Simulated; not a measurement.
A run of the program is set up as follows.

File input.yaml:

```yaml
crystal:
  lattice:
    - [4.106, 0.0, 0.0]
    - [0.0, 4.106, 0.0]
    - [0.0, 0.0, 7.23]
  atoms:
    - { symbol: Pb, position: [0.5, 0.0, 0.8] }
    - { symbol: Pb, position: [0.0, 0.5, 0.2] }
    - { symbol: Cl, position: [0.5, 0.0, 0.35] }
    - { symbol: Cl, position: [0.0, 0.5, 0.65] }
    - { symbol: F, position: [0.5, 0.5, 0.0] }
    - { symbol: F, position: [0.0, 0.0, 0.0] }
hamiltonian:
  xc: pbe
  pseudopotentials: { kind: paw }
kpoints:
  mp_grid: { grid: [7, 7, 4] }
scf:
  occupations: { method: fermi_dirac, width: 0.05 }
output:
  forces: true
  stress: true
  eigenvalues: true
relax:
  f_tol: 0.01
  max_steps: 40
  cell: { stress_tol: 0.05 }
```

Potentials or basis: built-in PAW.

Launch:

```console
$ dft run input.yaml --threads 2 --pin off --max-ram 5632MiB --backend cpu --events-out ev --progress --plain --runs-dir out
```

(1) What does it give for the relaxed cell?

(2) What does it give for the band gap on the k mesh?

(3) What does it give for the space group after relaxing (to 0.05 Å)?

Answers

(1) a = 4.147 Å, b = 4.147 Å, c = 7.377 Å, α = 90.00°, β = 90.00°, γ = 90.00°.

(2) 3.46 eV, direct.

(3) P4/nmm (No. 129).

Caveat: odd divisions of the mesh miss points on the zone boundary, where band edges often lie, so the gap on the mesh can be too wide; the plane-wave basis is chosen anew once the cell has moved, so the energies of steps on either side of that aren't comparable; spin-orbit coupling is left out, which as a rule narrows the gap of such compounds by several tenths of an eV.

Cost: the PBE cell relaxation behind this (6 atoms in its input) needed 1.7 min of wall time on 2 threads of Intel Xeon at 2.5 GHz (Skylake/Cascade Lake), with a peak memory of 0.48 GiB. The host was shared, and the program was a development build.
